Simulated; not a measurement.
## NbB2 under changes of volume

One of the cells (9.089 Å³/atom); the others are scaled copies at fixed shape and fractional positions:

```
CELL_PARAMETERS angstrom
3.08600 0.00000 0.00000
-1.54300 2.67255 0.00000
0.00000 0.00000 3.30600
ATOMIC_POSITIONS crystal
Nb 0.00000 0.00000 0.00000
B 0.66667 0.33333 0.50000
B 0.33333 0.66667 0.50000
```

- Program: an electronic-structure code
- Functional: PBE
- Dispersion: D4
- Potentials or basis: built-in PAW
- Cutoff: 420 eV (not typed: the program's choice for these potentials)
- k mesh: 10 × 10 × 8
- Occupations: fermi-dirac, width 0.05 eV
- Spin: no spin polarisation
- Hubbard terms: Nb d U = 5.3 eV

```csv
volume (Å³/atom),energy over the lowest point (meV/atom),pressure (GPa)
8.543,35.68,21.5
8.725,15.77,13.8
8.907,4.13,6.8
9.089,0.00,0.6
9.271,?,?
9.452,11.48,-10.3
9.634,25.86,-15.0
```

**Question.** What does the run at 9.271 Å³/atom give?

**Answer.** Energy over the lowest point 2.67 meV/atom; pressure -5.1 GPa.

Worked out: A Birch-Murnaghan fit of order 3 (a polynomial in V^(-2/3)) to the other rows has its minimum at 9.11 Å³/atom with B0 = V·E''(V) = 297 GPa and B' = 3.9 at fixed shape and positions, which overstates the stiffness. It gives 2.69 meV/atom at 9.271 Å³/atom, against the run's 2.67, and -dE/dV = -5.2 GPa, against -5.1.

Energies are extrapolated to zero smearing.

Caveats: U without spin polarisation on a metal has little footing; pairwise dispersion overbinds metals, which lowers pressure and volume; the U is typed as a test and isn't derived for this compound.

Run times: 7 timed runs behind this (PBE+D4+U single point; inputs of 3 atoms) took 1.7 to 3 s of wall time each (median 1.9 s), on 2 threads of Intel Xeon Platinum 8488C (Sapphire Rapids). Launch command: `dft run input.yaml --threads 2 --pin off --max-ram 5120MiB --backend cpu --events-out ev --progress --plain --runs-dir out`. The hosts were shared, and the program was a development build.
